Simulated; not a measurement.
A series in volume scale on AlIr

Periodic Kohn-Sham DFT of a crystal at fixed atoms, scaled to volume_scale times the given cell; pressure positive in compression, energy less spherical unpolarised free atoms, largest_vzz the field gradient of largest size among the nuclei. The results are calculated, by an electronic-structure code.

The cell before it is scaled or strained (space group Pm-3m, No. 221):
```
cell vectors (Å)
   2.9946     0.0000     0.0000
   0.0000     2.9946     0.0000
   0.0000     0.0000     2.9946
atoms (fractions of the cell vectors)
Al  0.00000  0.00000  0.00000
Ir  0.50000  0.50000  0.50000
```

Settings of every row: method all-electron LAPW; functional PBE; relativity scalar; k mesh 14x14x14; filling fermi-dirac; smearing width 0.05 eV; basis error target 0.5 meV/atom; nucleus gaussian.

Atom start moment: 0 on all atoms.

Limits: no spin-orbit coupling on heavy atoms; the cell comes from a prototype or a list of computed structures and needn't be the stable phase.

```csv
row,volume scale,V (Å³/atom),pressure (GPa),energy less free atoms (eV/atom)
1,0.96,12.89,16.321,-7.3771
2,0.98,13.159,?,?
3,1,13.427,5.064,-7.4123
4,1.02,13.696,0.29,-7.4167
5,1.04,13.964,-3.988,-7.4135
```

Question: what pressure and energy less free atoms should row 2 give?

Worked fit of pressure. Take u = (V_r/V)^(2/3) − 1 with V_r = 13.561 Å³ an atom, which is twice the finite (Eulerian) strain; such expansions in the strain, on which the Birch-Murnaghan equation of state is built, carry the rest volume and the bulk modulus. The shown rows have u = 0.03441, 0.00664, -0.00658, -0.01933. Least squares give pressure = 2.6192 + 361.991 × u + 1051.37 × u² GPa; a straight line predicts inner rows, each left out in turn, worse (root mean square 0.47 against 0.015 GPa). The rows lie off it by 0.001, -0.005, 0.007, -0.003 (root mean square 0.0046 GPa). The pressure vanishes at u = -0.0074, or V = 13.71 Å³ an atom, and there the bulk modulus at fixed shape and fractions is B = −V dP/dV = (2/3)(1 + u) dP/du = 229 GPa. The withheld row has u = 0.02026, so the fit gives 2.6192 + 361.991 × (0.02026) + 1051.37 × (0.02026)² = 10.385 GPa.

The calculation gave 10.386 GPa. The fit lies 0.001 GPa (0.0049 % of the column's range) below it, one unit of the last digit.

Worked fit of energy less free atoms. Take u = (V_r/V)^(2/3) − 1 with V_r = 13.561 Å³ an atom, which is twice the finite (Eulerian) strain; such expansions in the strain, on which the Birch-Murnaghan equation of state is built, carry the rest volume and the bulk modulus. The shown rows have u = 0.03441, 0.00664, -0.00658, -0.01933. Least squares give energy less free atoms = −7.41551 + 0.3347 × u + 22.707 × u² eV/atom; a straight line predicts inner rows, each left out in turn, worse (root mean square 0.01 against 5e-05 eV/atom). All shown rows lie on it to the printed digit. Its lowest point lies at u = -0.0074, or V = 13.71 Å³ an atom, and the curvature there gives the bulk modulus at fixed shape and fractions, B = (4/9)(1 + u)² E″(u)/V = 232 GPa. The withheld row has u = 0.02026, so the fit gives −7.41551 + 0.3347 × (0.02026) + 22.707 × (0.02026)² = -7.3994 eV/atom.

The calculation gave -7.3994 eV/atom. The fit meets it to the printed digit.

Run times: 5 timed runs behind this (inputs of 2 atoms) took 16 to 24 s of wall time each (median 18 s), on one thread of Intel Xeon Platinum 8581C (Emerald Rapids). Launch command: `dft run input.yaml --threads 1 --pin off --max-ram 2048MiB --backend cpu --events-out ev --progress --plain --runs-dir out`. The hosts were shared, and the program was a development build.
